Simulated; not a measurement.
Space group P6/mmm (No. 191). a = 4.217 Å, b = 4.217 Å, c = 4.117 Å, α = 90.00°, β = 90.00°, γ = 120.00°
```json
{"atom": "Y", "site": "1a", "symmetry": "6/mmm", "x": "0.0000", "y": "0.0000", "z": "0.0000"}
{"atom": "Ga", "site": "2d", "symmetry": "-6m2", "x": "0.3333", "y": "0.6667", "z": "0.5000"}
```

Equation of state of this YGa₂ structure (not necessarily the ground state), with shape and atoms relaxed at each volume where symmetry leaves them free. It has no gap at any of these volumes. Method: DFT PBE, scalar-relativistic, plane waves, PAW.

Plane waves to 420 eV, a k mesh through Γ of 12×12×10 on the computed 3-atom cell and Gaussian smearing (0.10 eV); no spin polarisation.

| V (Å³/atom) | E − E(largest V) (meV/atom) | P (GPa) |
| --- | --- | --- |
| 18.603 | 27.68 | 8.29 |
| 19.237 | 0.02 | 6.42 |
| 19.871 | -22.38 | 4.77 |
| 20.506 | -36.10 | 2.23 |
| 21.140 | -40.35 | -0.03 |
| 21.774 | -36.22 | -2.02 |
| 22.408 | -24.80 | -3.71 |
| 23.254 | 0.00 | -5.60 |

**Question.** Does one Birch–Murnaghan curve describe these points?

**Answer.** Not well: the fit leaves 0.66 meV/atom rms, which suggests a change of structure or state along the series.

Cost: 8 runs of about 7.4 core-minutes in all, on Intel Xeon Platinum 8259CL (Skylake/Cascade Lake) (shared hosts).